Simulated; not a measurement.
# ¹⁷O nuclear quadrupole resonance in NaPH4O5

Cell: a Materials Project structure (computed, not necessarily an observed phase).

Space group Pna2_1 (No. 33); a = 7.6463, b = 7.8771, c = 7.5565 Å.

```csv
site,Wyckoff,site symmetry,x,y,z
Na,4a,1,0.5041,0.4855,0.9835
H5,4a,1,0.1898,0.7283,0.2115
H7,4a,1,0.7844,0.3392,0.3412
H9,4a,1,0.2766,0.9051,0.2280
H12,4a,1,0.9482,0.6034,0.4638
P,4a,1,0.3800,0.8787,0.7455
O25,4a,1,0.7730,0.0004,0.2354
O26,4a,1,0.5707,0.1971,0.0555
O27,4a,1,0.1618,0.8509,0.2124
O28,4a,1,0.8377,0.7873,0.8564
O30,4a,1,0.0480,0.5465,0.8270
```

One atom of each set is listed.

All values are calculated (DFT, r2SCAN, plane waves and PAW, scalar-relativistic, 500 eV cutoff, Γ-centred 3×3×3 k-points, Fermi–Dirac smearing 0.02 eV), not measured.

¹⁷O: I = 5/2, Q = -25.58 mb (year-2017 value). Static lattice, zero field.

**Question.** At which frequencies do the ¹⁷O NQR lines lie?

**Answer.** For I = 5/2 and η = 0 the lines are 3|C_Q|/20 and twice that; η pulls their ratio below 2. At large η the states mix, and weaker lines appear at sums of the main ones; lines under 5 % of the strongest are left out.

| site | atoms | V_zz (10²¹ V/m²) | C_Q (MHz) | η | line frequencies (MHz) |
| --- | --- | --- | --- | --- | --- |
| O25 | 4 | 7.99 | -4.94 | 0.16 | 0.761, 1.47 |
| O26 | 4 | 11.19 | -6.92 | 0.98 | 1.81, 1.84, 3.64 |
| O27 | 4 | -14.33 | 8.86 | 0.78 | 2.02, 2.43, 4.45 |
| O28 | 4 | 11.82 | -7.31 | 0.82 | 1.71, 1.99, 3.71 |
| O30 | 4 | 8.81 | -5.45 | 0.28 | 0.886, 1.61 |

At O25 and O30 V_zz points along its bond to P (within 1°) in each case.

The largest force is 0.6 eV/Å, so the atoms aren't at the calculated equilibrium and relaxing them would move these values.

Hardware: 1 thread of Arm Neoverse V1 (aarch64; 8 cores open to the job, memory cap 2.5 GiB, no GPU), a shared host with a load of 3.0 a core. Wall time 3.4 min, CPU time 3.4 min, peak memory 1.6 GiB.
